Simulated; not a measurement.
**Structure search: one ScGa₃ candidate**

All numbers below come from an electronic-structure code, DFT PBE, scalar-relativistic, plane waves, PAW. Cutoff 420 eV, Gaussian smearing, Γ-centred meshes. Cell and atoms relax first on a coarse mesh and then on a finer one. In between, the cell is made exact in the group found at 0.06 Å. In metals the finer mesh still leaves noise of several meV/atom or more. The steps can't lower the symmetry of their start. No spin polarisation.

The guess for ScGa₃ was made by a generator: random cell by space group and Wyckoff sites (P-6m2, No. 187). The dimensions are guesses.

```xyz
4
Lattice="3.8382 0.0000 0.0000 -1.9191 3.3240 0.0000 0.0000 0.0000 5.8126" Properties=species:S:1:pos:R:3 pbc="T T T"
Sc    0.0000    2.2160    0.0000
Ga    0.0000    2.2160    2.9063
Ga    1.9191    1.1080    1.3940
Ga    1.9191    1.1080    4.4186
```

Formation energies are uncorrected and refer to the elements' standard structures at the same level.

Question: What does it relax into?

Answer: The symmetry stays P-6m2 (No. 187). The volume per atom grows by 11.5 %, from 18.5 to 20.7 Å³. The shortest distance goes from 2.62 Å (Sc–Ga) to 2.62 Å (Ga–Ga). The energy falls by about 0.19 eV/atom (the start's value is from the coarse mesh). Conventional cell: a = 3.883 Å, c = 6.332 Å. Around Sc lie 6 Ga at 2.89 Å and 2 Ga at 3.17 Å; Ga on a site of symmetry -6m2 is surrounded by 6 Ga at 2.62 Å and 2 Sc at 3.17 Å; Ga on a site of symmetry 3m has 4 Ga at 2.62–2.70 Å and 3 Sc at 2.89 Å.

```
CELL_PARAMETERS angstrom
3.88321 0.00000 0.00000
-1.94160 3.36296 0.00000
0.00000 0.00000 6.33153
ATOMIC_POSITIONS crystal
Sc 0.33333 0.66667 0.00000
Ga 0.33333 0.66667 0.50000
Ga 0.66667 0.33333 0.28709
Ga 0.66667 0.33333 0.71291
```

Question: How does it come out in energy, and is it a metal?

Answer:

* Energy over the elements: −0.21 eV/atom
* Gap on the 12×12×8 mesh of the 4-atom cell: 0 eV (a metal)

The last run used Gaussian smearing of 0.10 eV. The cell is a metal run without spin; a magnetic state may lie lower. Symmetry constrained the relaxation, so the result can be a saddle point. Another cell of ScGa3 relaxed alike, in Pm-3m (a cell as deposited in COD), lies 288 meV/atom lower, so this cell isn't the stable form at this level.

Wall time of the runs with 4 atoms in the input, where recorded: PBE single point (2 runs), 5.8 to 34 s each; PBE cell relaxation (3 runs), 28 s to 6.2 min each. They ran on one thread of AMD EPYC 7R43 (Zen 3). Launch command: `dft run input.yaml --threads 1 --pin off --max-ram 2560MiB --backend cpu --events-out ev --progress --plain --runs-dir out`. This isn't a like-for-like benchmark. The hosts were shared, so the times are rough. The program was a development build.
